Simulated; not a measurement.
**Ga2AsP: tests of the settings**

One table from this session's results is given with a row withheld; the runs are named, their logs left out.

Method: DFT PBE, scalar-relativistic, plane waves, PAW.

## The structure to begin with

Symmetry: R3m, No. 160, trigonal system. The conventional cell has a = 3.930 Å, b = 3.930 Å, c = 19.252 Å, α = 90.00°, β = 90.00°, γ = 120.00°. Ga (site symmetry 3m) is surrounded by 3 P at 2.39 Å and 1 As at 2.45 Å. Ga (site symmetry 3m) is surrounded by 1 P at 2.36 Å and 3 As at 2.42 Å. P (site symmetry 3m) is surrounded by 4 Ga at 2.36 to 2.39 Å. Around As (site symmetry 3m) lie 4 Ga at 2.42 to 2.45 Å.

Coordinates:

```cif
data_structure
_symmetry_space_group_name_H-M 'R3m:H'
_symmetry_Int_Tables_number 160
_cell_length_a 3.9302
_cell_length_b 3.9302
_cell_length_c 19.2518
_cell_angle_alpha 90.000
_cell_angle_beta 90.000
_cell_angle_gamma 120.000
_cell_volume 257.53
loop_
_atom_site_label
_atom_site_type_symbol
_atom_site_symmetry_multiplicity
_atom_site_Wyckoff_symbol
_atom_site_fract_x
_atom_site_fract_y
_atom_site_fract_z
_atom_site_occupancy
Ga1 Ga 3 a 0.00000 0.00000 0.00244 1
Ga2 Ga 3 a 0.33333 0.66667 0.16418 1
P1 P 3 a 0.33333 0.66667 0.04165 1
As1 As 3 a 0.66667 0.33333 0.20840 1
```

Source of the structure: the Materials Project (structure only). It is taken as it stands there.

## The base input

input.yaml

```yaml
crystal:
  lattice:
    - [1.965109438, 1.134556463, 6.4172648725]
    - [-1.965109438, 1.134556463, 6.4172648725]
    - [0.0, -2.2691129261, 6.4172648725]
  atoms:
    - { symbol: Ga, position: [0.9975557, 0.9975557, 0.9975557] }
    - { symbol: Ga, position: [0.50249104, 0.50249104, 0.50249104] }
    - { symbol: P, position: [0.62501978, 0.62501978, 0.62501978] }
    - { symbol: As, position: [0.12493347, 0.12493347, 0.12493347] }
basis:
  ecutwfc: 420
kpoints:
  mp_grid: { grid: [12, 12, 12] }
hamiltonian:
  xc: pbe
scf:
  occupations: { method: gaussian, width: 0.02 }
output:
  forces: true
  stress: true
  eigenvalues: true
  populations: true
  write_density: true
  write_potential: true
  elf: true
  volumetric_format: npy
```

Its results, from an earlier run: -3294.8381 eV/atom at zero smearing, pressure 2.66 GPa, largest force 0.038 eV/Å, gap on the mesh 1.00 eV, in 7 SCF cycles and 16 s.

The first run:

input.yaml

```yaml
crystal:
  lattice:
    - [1.965109438, 1.134556463, 6.4172648725]
    - [-1.965109438, 1.134556463, 6.4172648725]
    - [0.0, -2.2691129261, 6.4172648725]
  atoms:
    - { symbol: Ga, position: [0.9975557, 0.9975557, 0.9975557] }
    - { symbol: Ga, position: [0.50249104, 0.50249104, 0.50249104] }
    - { symbol: P, position: [0.62501978, 0.62501978, 0.62501978] }
    - { symbol: As, position: [0.12493347, 0.12493347, 0.12493347] }
basis:
  ecutwfc: 420
kpoints:
  mp_grid: { grid: [1, 1, 1] }
hamiltonian:
  xc: pbe
scf:
  occupations: { method: gaussian, width: 0.02 }
output:
  forces: true
  stress: true
  eigenvalues: true
```

On the command line:

```console
$ dft run input.yaml --threads 1 --pin off --max-ram 2560MiB --backend cpu --events-out ev --progress --plain --runs-dir out
```

Among the steps run: K-point mesh: 1×1×1; K-point mesh set to 3×3×3; K-point mesh set to 6×6×6; K-point mesh: 18×18×18.

One table of the session follows, with a row left open; its other results are not shown here.

It belongs to the step «What the k-point mesh changes». 

```
    mesh  ΔE (meV/atom)  pressure (GPa)  largest change of a force component (eV/Å)  gap on the mesh (eV)
   1×1×1              ?               ?                                           ?                     ?
   3×3×3            139            3.34                                       0.063                 0.978
   6×6×6           5.14            2.66                                       0.005                 0.994
12×12×12           0.05            2.66                                       0.000                 0.997
18×18×18           0.00            2.67                                       0.000                 0.997
```

**Question.** Estimate the row for 1×1×1.

The run gave: ΔE (meV/atom): 4875; pressure (GPa): 28.79; largest change of a force component (eV/Å): 1.570; gap on the mesh (eV): 0.745. In the column «ΔE (meV/atom)» it is the highest.

Timing: 6 of the runs behind this (PBE single point; inputs of 4 atoms) took 0.42 to 79 s of wall time each (median 2.1 s), on one thread of AMD EPYC 9R45 (Zen 5) or Arm Neoverse V1. The hosts were shared with other jobs. The program was a development build.
